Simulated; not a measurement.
Will it converge? NiO

System: NiO, a measured crystal structure (space group Fm-3m); the cell holds 2 atoms. Source: COD entry 4320499, which need not be the ambient phase.

```
Ni O
1.0
     0.00000    2.09791    2.09791
     2.09791    0.00000    2.09791
     2.09791    2.09791    0.00000
Ni O
1 1
Direct
  0.00000 0.00000 0.00000
  0.50000 0.50000 0.50000
```

Numbers behind element symbols give the atom's place in this list.

These are results of DFT, r2SCAN+U, PAW, plane waves, scalar-relativistic in a development build ahead of 0.2.0, not measurements.

* Hubbard term (Dudarev form): U − J = 3.1 eV on Ni d, on Löwdin-orthonormalised all-electron atomic orbitals
* Plane-wave cutoff: 500 eV
* k-point mesh: 9×9×9 (Γ-centred)
* Occupations: Fermi–Dirac smearing, 0.1 eV
* Spin: collinear, starting moments Ni1 2.00 μB

Moments by site are taken inside atomic spheres; the rest lies between them.

The starting density is a sum of atomic densities. β is the mixing step of the charge; the magnetisation has a step of its own, which the program sets unless it is named.

A static U favours moments and orbital order; the result depends on U and need not be the measured state. With one magnetic atom in the cell its copies can only be parallel; orders in a larger cell may lie lower. Only one magnetic start was run, with no search, so the state need not be the lowest.

Default run: converged in 14 iterations, spin-polarised, site moments Ni1 1.73, O2 0.22 μB, total 2.00 μB per cell, a gap of 2.44 eV on the k-mesh. The search for lower states is off, and runs that name a mixer don't switch to direct minimisation.

(1) What happens with linear mixing, β 0.4, Kerker (limit 50 iterations)?

(2) What happens with 1 band beyond the filled ones (limit 50 iterations)?

(3) Change to direct minimisation (limit 150 iterations). Does it converge, and to what?

(4) What happens with linear mixing, β 0.2, no preconditioner (limit 50 iterations)?

(5) Change to Methfessel–Paxton smearing, width 0.3 eV (limit 50 iterations). Does it converge, and to what?

(6) Rank these settings by the iterations they needed, fewest first.
A. MSR1 mixing, preconditioner none
B. linear mixing, β 0.4, Kerker
C. Anderson, β 0.8, backtracking line search
D. Broyden, β 0.3, preconditioner local Kerker
E. direct minimisation

Answers

(1) Converged in 27 iterations: the same free energy.

(2) Converged in 14 iterations: the same free energy.

(3) Converged in 13 iterations: the same free energy.

(4) Converged in 47 iterations: the same free energy.

(5) Converged in 14 iterations: free energy unchanged, zero-width estimate unchanged.

(6) A (11), E (13), C (14), D (15), B (27).

Time and hardware: 9 timed runs behind this (inputs of 2 atoms) needed 3.8 to 8.7 s of wall time each (median 5.1 s), on 2 threads of Arm Neoverse V1. Launch command: `dft run input.yaml --threads 2 --pin off --max-ram 5120MiB --backend cpu --events-out ev --progress --plain --runs-dir out`. The hosts were shared with other jobs, which can slow a run.
